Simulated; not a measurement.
# Field gradients of BeH₂O₂ from run to run

Cell of run 1: a computed structure from the Materials Project (it need not be an observed phase).

```cif
data_structure
_symmetry_space_group_name_H-M 'P 1'
_symmetry_Int_Tables_number 1
_cell_length_a 4.8363
_cell_length_b 4.8444
_cell_length_c 5.7927
_cell_angle_alpha 90.000
_cell_angle_beta 90.000
_cell_angle_gamma 90.000
_cell_volume 135.72
loop_
_atom_site_label
_atom_site_type_symbol
_atom_site_fract_x
_atom_site_fract_y
_atom_site_fract_z
_atom_site_occupancy
Be1 Be 0.57525 0.17175 0.87482 1
Be2 Be 0.07525 0.32825 0.12518 1
Be3 Be 0.92475 0.82825 0.37482 1
Be4 Be 0.42475 0.67175 0.62518 1
H5 H 0.49745 0.41326 0.20259 1
H6 H 0.99745 0.08674 0.79741 1
H7 H 0.00254 0.58674 0.70259 1
H8 H 0.50255 0.91326 0.29741 1
H9 H 0.69283 0.75431 0.94076 1
H10 H 0.19283 0.74569 0.05924 1
H11 H 0.80717 0.24569 0.44076 1
H12 H 0.30717 0.25431 0.55924 1
O13 O 0.41047 0.26613 0.11003 1
O14 O 0.91047 0.23387 0.88997 1
O15 O 0.08953 0.73388 0.61003 1
O16 O 0.58953 0.76612 0.38997 1
O17 O 0.53446 0.83342 0.85676 1
O18 O 0.03446 0.66658 0.14324 1
O19 O 0.96554 0.16658 0.35676 1
O20 O 0.46554 0.33343 0.64324 1
```

Sites (sets of like atoms) are named by element and the number of their first atom in this list.

Relaxed positions (PBE, cell held):

```
CELL_PARAMETERS angstrom
4.83632 0.00000 0.00000
0.00000 4.84435 0.00000
0.00000 0.00000 5.79268
ATOMIC_POSITIONS crystal
Be 0.57945 0.17076 0.87493
Be 0.07945 0.32924 0.12507
Be 0.92055 0.82924 0.37493
Be 0.42055 0.67076 0.62507
H 0.50190 0.42377 0.19442
H 0.00190 0.07623 0.80558
H 0.99810 0.57623 0.69442
H 0.49810 0.92377 0.30558
H 0.67363 0.74911 0.94468
H 0.17363 0.75089 0.05532
H 0.82637 0.25089 0.44468
H 0.32637 0.24911 0.55532
O 0.41494 0.27439 0.10663
O 0.91494 0.22561 0.89337
O 0.08506 0.72561 0.60663
O 0.58506 0.77439 0.39337
O 0.52433 0.83576 0.85637
O 0.02433 0.66424 0.14363
O 0.97567 0.16424 0.35637
O 0.47567 0.33576 0.64363
```

All runs are DFT with the program (plane waves and PAW, scalar-relativistic unless spin–orbit coupling is named, Γ-centred meshes, Fermi–Dirac smearing where given) in this cell.

Run 1: PBE, atoms as given; 420 eV, 4×4×4 k-points, smearing 0.02 eV.
Run 2: PBE, atoms relaxed; 420 eV, 4×4×4 k-points, smearing 0.02 eV.
Run 3: r2SCAN, at the relaxed atoms; 500 eV, 4×4×4 k-points, smearing 0.02 eV.
Run 4: PBE, gradients read without the response of the cores, at the relaxed atoms; 420 eV, 4×4×4 k-points, smearing 0.02 eV.

| run | Be V_zz (η) | H5 V_zz (η) | H9 V_zz (η) | O13 V_zz (η) | O17 V_zz (η) |
| --- | --- | --- | --- | --- | --- |
| 1 | 0.10 (0.13) | 3.54 (0.06) | 3.56 (0.06) | 11.45 (0.56) | 11.45 (0.56) |
| 2 | 0.090 (0.02) | 3.74 (0.06) | 3.74 (0.06) | 11.47 (0.57) | 11.46 (0.58) |
| 3 | ? | ? | ? | ? | ? |
| 4 | 0.098 (0.07) | 3.74 (0.06) | 3.74 (0.06) | 11.78 (0.57) | 11.77 (0.58) |

V_zz in 10²¹ V/m².

Question: Estimate the row of run 3.

Answer: Be: 0.085 (0.17); H5: 3.66 (0.06); H9: 3.66 (0.06); O13: 12.00 (0.54); O17: 11.99 (0.54). It lies nearest to run 4, from whose tensors on these sites it differs by 0.27 at most (largest principal value of the difference, on O13). Taken one at a time, the positions of the atoms (as given or relaxed) move the tensors on these sites by up to 1.21 (largest principal value of the change, on O17), the functional (r2SCAN with its higher cutoff) by 0.54 (O13), the response of the cores by 0.31 (O13).

In runs 1, 3 the atoms aren't at the calculated equilibrium (largest force 0.27, 0.41 eV/Å).

Run times: 4 timed runs behind this (inputs of 20 atoms) took 22 to 65 s of wall time each, on one thread of Arm Neoverse V2. Launch command: `dft run input.yaml --threads 1 --pin off --max-ram 2560MiB --backend cpu --events-out ev --progress --plain --runs-dir out`. The hosts were shared, and the program was a development build.
